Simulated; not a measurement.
Wires are cut from relaxed bulk RbCl (Fm-3m, 37.57 Å³/atom, gap on the mesh 4.84 eV); atoms and period are relaxed, and energies count from that bulk.

Computed with DFT PBE, scalar-relativistic, plane waves, PAW.

Cutoff 420 eV, Gaussian smearing of 0.05 eV, energies at zero smearing, symmetry of each start kept, no spin polarisation.

```
                             start atoms k mesh excess energy (eV per host atom) line energy (eV/Å) period (Å) gap on the mesh (eV) highest filled level or Fermi level under vacuum (eV)
 [001] wire, 8 host atoms a period      8   1×1×5                             0.164               0.204       6.427                  4.59                                                   5.90
[001] wire, 18 host atoms a period     18   1×1×5                             0.107               0.295       6.503                  4.51                                                   5.86
```

An odd mesh misses points on the zone edge, so a gap read on it can be too wide.

Each run keeps its start's symmetry and one magnetic start, so lower states can exist.

Cost: 2 runs of about 5.8 core-minutes in all, on Intel Xeon Platinum 8259CL (Skylake/Cascade Lake) (shared hosts).